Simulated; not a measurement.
# BiO under changes of volume

One of the cells (21.630 Å³/atom); the others are scaled copies at fixed shape and fractional positions:

```
CELL_PARAMETERS angstrom
1.99990 1.15464 3.12233
-1.99990 1.15464 3.12233
0.00000 -2.30928 3.12233
ATOMIC_POSITIONS crystal
Bi 0.00727 0.00727 0.00727
O 0.26773 0.26773 0.26773
```

The cell comes from a database or a generator and needn't be the stable form of this composition.

```yaml
Program: an electronic-structure code
Functional: PBEsol
Potentials_or_basis: built-in PAW
Cutoff: "420 eV (not typed: the program's choice for these potentials)"
k_mesh: 8 × 8 × 8
Occupations: fermi-dirac, width 0.05 eV
Spin: no spin polarisation
```

```csv
volume (Å³/atom),energy over the lowest point (meV/atom),pressure (GPa),largest force (eV/Å)
20.332,3.78,2.4,0.006
20.765,0.00,0.4,0.017
21.197,1.33,-1.3,0.026
21.630,7.09,-2.9,0.035
22.063,16.89,-4.3,0.043
22.495,?,?,?
22.928,46.91,-6.7,0.057
```

Q: What does the run at 22.495 Å³/atom give?

A: Energy over the lowest point 30.30 meV/atom; pressure -5.6 GPa; largest force 0.051 eV/Å.

Worked out: A Birch-Murnaghan fit of order 3 (a polynomial in V^(-2/3)) to the other rows has its minimum at 20.86 Å³/atom with B0 = V·E''(V) = 87 GPa and B' = 4.4 at fixed shape and positions, which overstates the stiffness. It gives 30.28 meV/atom at 22.495 Å³/atom, against the run's 30.30, and -dE/dV = -5.6 GPa, against -5.6.

Energies are extrapolated to zero smearing.

Caveats: an odd number of electrons without spin polarisation forces a metal; a magnetic or distorted state may lie lower; the PAW data sets come from PBE, with cores solved anew for the run's functional, which leaves a small shift of forces and pressure.

Timing: 7 timed runs behind this (PBEsol single point; inputs of 2 atoms) needed 3.6 to 5.2 s of wall time each (median 3.8 s), on 2 threads of Intel Xeon at 2.5 GHz (Skylake/Cascade Lake). Launch command: `dft run input.yaml --threads 2 --pin off --max-ram 5632MiB --backend cpu --events-out ev --progress --plain --runs-dir out`. The hosts were shared with other jobs. The program was a development build.
